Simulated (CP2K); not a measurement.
Runs of CP2K 2026.2 on Al3Pd. Symmetry: Pm-3m, No. 221, cubic system. Conventional cell: a = 3.947 Å, b = 3.947 Å, c = 3.947 Å, α = 90.00°, β = 90.00°, γ = 90.00°. Pd (site symmetry m-3m) has 12 Al at 2.79 Å as nearest neighbours. Al (site symmetry 4/mmm) has 4 Pd at 2.79 Å and 8 Al at 2.79 Å as nearest neighbours. The cell comes from a database or a generator and needn't be the stable form of this composition.

```tsv
task	level	potentials or basis	cell	smearing	EPS_DEFAULT	NGRIDS	points a segment of the path (NPOINTS)	bands added on the path	MPI ranks	gap on the mesh (eV)	pressure (GPa)
band structure	LDA	GTH_POTENTIALS Pd GTH-PADE-q18, Al GTH-PADE-q3; TZVP-MOLOPT-PBE-GTH basis	as given	fermi-dirac 0.1 eV	1.0E-9	5	6	4	3	none	-5.9
band structure	r2SCAN	POTENTIAL_UZH Pd GTH-SCAN-q18, Al GTH-SCAN-q3; TZVP-MOLOPT-SCAN-GTH basis	as given	fermi-dirac 0.0259 eV	1.0E-9	5	10	2	3	none	(a)
band structure	PBEsol	POTENTIAL_UZH Pd GTH-PBE-q18, Al GTH-PBE-q3; TZVP-MOLOPT-PBE-GTH basis	as given	fermi-dirac 0.1 eV	1.0E-9	5	10	6	3	none	0.0
single point	PBEsol	POTENTIAL_UZH Pd GTH-PBE-q18, Al GTH-PBE-q3; TZVP-MOLOPT-PBE-GTH basis	atoms moved at random, drawn with an rms of 0.05 Å	fermi-dirac 0.05 eV	1.0E-10	5	-	-	3	none	0.3
single point	PBEsol	POTENTIAL_UZH Pd GTH-PBE-q18, Al GTH-PBE-q3; TZVP-MOLOPT-PBE-GTH basis	as given	fermi-dirac 0.05 eV	1.0E-10	4	-	-	3	none	0.0
```

Alike in all rows: no spin polarisation; k mesh 7 × 7 × 7.

Q: Fill in the values left out.

A: (a) -0.7.

Caveats: the basis of atomic orbitals isn't converged, which shifts pressures, moduli and gaps; the potentials were made for another functional, which shifts forces and pressure (some runs).

A k mesh can miss the band edges, and the runs leave out spin-orbit coupling on Pd.

A gap of «none» marks a metal or a gap under the smearing width.

Wall times with 4 atoms in the input: PBEsol band structure, 23 s; LDA band structure, 25 s; PBEsol single point (2 runs), 36 to 54 s each; r2SCAN band structure, 49 s. They ran on 3 MPI ranks of Arm Neoverse V1 or Arm Neoverse V2. Launch command of the longest: `OMP_NUM_THREADS=1 mpirun -n 3 cp2k.psmp -i al3pd_scf.inp -o al3pd_scf.out`. This isn't a like-for-like benchmark. The hosts were shared with other jobs.
